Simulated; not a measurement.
Runs of the program on Au. It takes space group Fm-3m (No. 225, cubic). The conventional cell has a = 4.070 Å, b = 4.070 Å, c = 4.070 Å, α = 90.00°, β = 90.00°, γ = 90.00°. Au (site symmetry m-3m) has 12 Au at 2.88 Å as nearest neighbours.

```tsv
level	pressure (GPa)
PBEsol	1.7
PBE	10.8
LDA	-3.1
r2SCAN	(a)
```

Alike in all rows: task band structure; potentials or basis all-electron LAPW, scalar-relativistic; no spin polarisation; cell as given; k mesh 11 × 11 × 11; cutoff (eV) 249; smearing fermi-dirac 0.05 eV; basis error allowed 0.001 eV/atom.

Question: Fill in the values left out.

Answer: (a) 6.8.

Cost: 4 timed runs behind this took 8 to 11 s of wall time each, on one thread of Arm Neoverse V2. The hosts were shared with other jobs. The program was a development build.
